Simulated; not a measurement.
## Calculated O-17 NMR of the central transition for H₃OF

Cell: a COD entry, its atoms then relaxed with PBE in this cell.

Space group Pnma (No. 62); a = 6.2100, b = 4.1720, c = 6.1950 Å.

```csv
site,Wyckoff,site symmetry,x,y,z
H1,8d,1,0.3883,0.4540,0.2647
H9,4c,.m.,0.3027,0.2500,0.0476
O,4c,.m.,0.4138,0.2500,0.1728
F,4c,.m.,0.3518,0.7500,0.3771
```

One atom of each set is listed.

All values are calculated (DFT, PBE, plane waves and PAW, scalar-relativistic, 420 eV cutoff, Γ-centred 4×5×4 k-points, Fermi–Dirac smearing 0.02 eV), not measured.

O-17 has I = 5/2 and Q = -25.58 mb (Pyykkö 2018); at 18.8 T its Larmor frequency is ν₀ = 108.6 MHz. Only the quadrupole interaction is simulated: positions count from each site's isotropic chemical shift, and J coupling is left out, as are shift anisotropy and dipolar coupling, which fast spinning averages.

(1) Simulate the second-order pattern (fast magic-angle spinning, Gaussian broadening 0.3 kHz) of site O (3 H at 1.04 Å).

## Answers

(1) The calculation gives C_Q = 7.18 MHz and η = 0.03, so ν_Q = 1.08 MHz and the centre of gravity lies at -26.3 ppm (-2.85 kHz).

| offset (kHz) | height |
| --- | --- |
| -7.424 | 0 |
| -7.203 | 2 |
| -6.982 | 5 |
| -6.761 | 6 |
| -6.540 | 6 |
| -6.319 | 6 |
| -6.098 | 6 |
| -5.877 | 6 |
| -5.656 | 6 |
| -5.435 | 7 |
| -5.213 | 7 |
| -4.992 | 7 |
| -4.771 | 11 |
| -4.550 | 49 |
| -4.329 | 85 |
| -4.108 | 64 |
| -3.887 | 51 |
| -3.666 | 45 |
| -3.445 | 43 |
| -3.224 | 41 |
| -3.003 | 40 |
| -2.782 | 41 |
| -2.561 | 41 |
| -2.340 | 43 |
| -2.119 | 45 |
| -1.898 | 49 |
| -1.677 | 56 |
| -1.456 | 69 |
| -1.235 | 100 |
| -1.014 | 89 |
| -0.793 | 18 |
| -0.572 | 0 |

At O V_zz stands upright on the plane through its three neighbours (within 1°).

The relaxation (6 steps) took 56 s of wall time (49 s of CPU time) and 0.47 GiB at its peak, on 1 thread of Arm Neoverse V2 (aarch64; 8 cores open to the job, memory cap 2.5 GiB, no GPU), a shared host with a load of 1.4 a core.
